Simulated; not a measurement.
NbRh: moving Rh off its site

NbRh, P4/mmm, a = 2.842 Å, c = 3.809 Å (as given, not relaxed at this level: 4.0 GPa). The structure is a COD entry; whether it is the stable form wasn't checked. The program: r2SCAN, PAW, 500 eV, Γ-centred 16×16×12 mesh on 2 atoms, Gaussian smearing 0.15 eV; no spin polarisation.

```
Nb Rh
1.0
     2.84200    0.00000    0.00000
     0.00000    2.84200    0.00000
     0.00000    0.00000    3.80900
Nb Rh
1 1
Direct
  0.00000 0.00000 0.00000
  0.50000 0.50000 0.50000
```

Atom 2 (Rh) moves by x along the unit vector (1.000, 0.000, 0.000), with its periodic images; all else is held. y is the free energy of the cell over the start, F the force along the path summed over the moved atoms. Symmetry makes y even in x.

```tsv
x (Å)	y (meV)	F (eV/Å)
-0.1000	?	?
-0.0500	5.65	0.23
0.0000	0.00	0.00
0.0250	1.41	-0.11
0.0750	12.72	-0.34
0.0875	17.32	-0.40
```

Task: Fit y = c2 x² + c4 x⁴ to the energies of the other rows, give the force constant, and predict energy and force of the missing row.

Result: Least squares on the rows shown. y = 2258.7 x² + 462.83 x⁴. The force constant is 2 c2 = 4.52 eV/Å², for the cell as given, at 4.0 GPa (for all images moving together, not for a lone atom). The force −dy/dx at the missing row is 0.45 eV/Å (computed 0.45). At x = -0.1000 the fit asked for gives 22.63 meV. The run gave 22.63 meV, the same to the digits shown.

Time and hardware: 7 of the runs behind this (r2SCAN single point; inputs of 2 atoms) took 33 s to 1.7 min of wall time each (median 93 s), on one thread of Arm Neoverse V1. Launch command: `dft run input.yaml --threads 1 --pin off --max-ram 2560MiB --backend cpu --events-out ev --progress --plain --runs-dir out`. The hosts were shared, and the program was a development build.
